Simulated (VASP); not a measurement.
TlCu2S2 (Thalcusite):

```
Tl Cu S
1.0
    -1.88855    1.88855    6.68955
     1.88855   -1.88855    6.68955
     1.88855    1.88855   -6.68955
Tl Cu S
1 2 2
Direct
  0.00000 0.00000 0.00000
  0.25000 0.75000 0.50000
  0.75000 0.25000 0.50000
  0.64000 0.64000 0.00000
  0.36000 0.36000 0.00000
```

Base run:

| Quantity | Value |
| --- | --- |
| Program | VASP 6.6.1 |
| Functional | revPBE |
| Potentials or basis | VASP PAW PBE potentials, release 64 (Tl_d, Cu, S) |
| Cutoff | 520 eV |
| k mesh | 7 × 7 × 7 |
| Occupations | fermi-dirac, width 0.05 eV |
| Spin | no spin polarisation |

Its results: pressure 1.7 GPa; largest force 0.648 eV/Å.

Q: After a change of settings the same cell gave: pressure -4.8 GPa; largest force 0.932 eV/Å. Which change was it?
A. functional from revPBE to RPBE
B. functional from revPBE to BLYP
C. functional from revPBE to PW91
D. functional from revPBE to PBEsol

A: D.

PBEsol binds more tightly than revPBE, so the same cell stands under less pressure.

Caveats: the PAW data sets were made with another functional, which shifts forces and pressure a little; the run has no spin polarisation.

Runs at the PBE level aren't shown here.

Timing: 8 timed runs behind this (inputs of 5 atoms) took 12 to 45 min of wall time each (median 14 min), on one MPI rank of Intel Xeon 6975P-C (Granite Rapids). Among them: PBEsol band structure, 12 min; revPBE band structure, 14 min. The times give a sense of scale, and aren't a controlled comparison. The hosts were shared with other jobs, which can slow a run.
